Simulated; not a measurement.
A surface is cut from this relaxed crystal of V$_{2}$O$_{3}$:

```xyz
10
Lattice="4.2023 -2.4262 0.0648 4.2023 2.4262 0.0648 -2.8758 0.0000 4.7270" Properties=species:S:1:pos:R:3 pbc="T T T"
V     0.6279    1.2130    4.6802
V     3.4629    1.2130    2.5398
V     4.9008   -1.2130    0.1763
V     2.0658   -1.2130    2.3167
O     6.3226   -0.4262    1.2901
O     0.6440   -0.4262    1.2029
O    -0.7939    0.4262    3.5664
O     4.8847    0.4262    3.6537
O     2.0454    0.3609    3.6100
O     3.4833   -0.3609    1.2465
```

Miller indices refer to the conventional cell of C2/c (No. 15), a = 8.406 Å, b = 4.852 Å, c = 5.533 Å, α = 90.00°, β = 120.43°, γ = 90.00°.

The (100) slab of 20 planes, 13.2 Å thick with 15 Å of vacuum as cut; outer planes O (top) and O (bottom).

Computed with DFT PBE, scalar-relativistic, plane waves, PAW. Cutoff 420 eV; k points 7×6×1 on the computed 40-atom cell (Γ-centred); Gaussian smearing, width 0.10 eV; collinear spin. A dipole correction removes the field between periodic images along c.

Results for the relaxed slab:

* Surface energy (mean of both faces): 1.11 J/m²
* Work function: 4.03 eV
* Sequence of site moments over 0.05 μB in size, bottom to top: V 0.73, V 0.73, V 0.84, V 0.84, V 0.89, V 0.89, V 0.82, V 0.82, V 0.82, V 0.82, V 0.89, V 0.89, V 0.84, V 0.84, V 0.73, V 0.73 μB

Relaxation lowers the energy by 0.318 J/m² a face; the largest move is 0.186 Å.

```
plane (bottom to top) atoms spacing to next, bulk (Å) relaxed (Å) change (%)
                    1     O2                      0.521        0.592       +13.7
                    2     V2                      0.655        0.412       -37.0
                    3     O2                      0.655        0.740       +13.0
                    4     V2                      0.521        0.590       +13.3
                    5     O2                      1.273        1.235        -3.0
                    6     O2                      0.521        0.557        +7.1
                    7     V2                      0.655        0.635        -3.0
                    8     O2                      0.655        0.642        -1.9
                    9     V2                      0.521        0.537        +3.1
                   10     O2                      1.273        1.260        -1.0
                   11     O2                      0.521        0.537        +3.1
                   12     V2                      0.655        0.642        -1.9
                   13     O2                      0.655        0.635        -3.0
                   14     V2                      0.521        0.557        +7.1
                   15     O2                      1.273        1.235        -3.0
                   16     O2                      0.521        0.590       +13.3
                   17     V2                      0.655        0.740       +13.0
                   18     O2                      0.655        0.412       -37.0
                   19     V2                      0.521        0.592       +13.7
                   20     O2
```

The state reached may not be the lowest one. The run saw a state lower than the one given here. Moments started parallel, and an antiferromagnetic order may lie lower. Semilocal functionals without U can misjudge the magnetic state of such a slab.

Wall time of the runs, where recorded: PBE single point (2 runs, 10 to 40 atoms), 53 s to 7.5 min each; PBE relaxation (40 atoms), 24 min. They ran on 4 threads of Arm Neoverse V2. Launch command: `dft run input.yaml --threads 4 --pin off --max-ram 10240MiB --backend cpu --events-out ev --progress --plain --runs-dir out`. Each time covers all that its run computed. The hosts were shared, so the times are rough. The program was a development build.
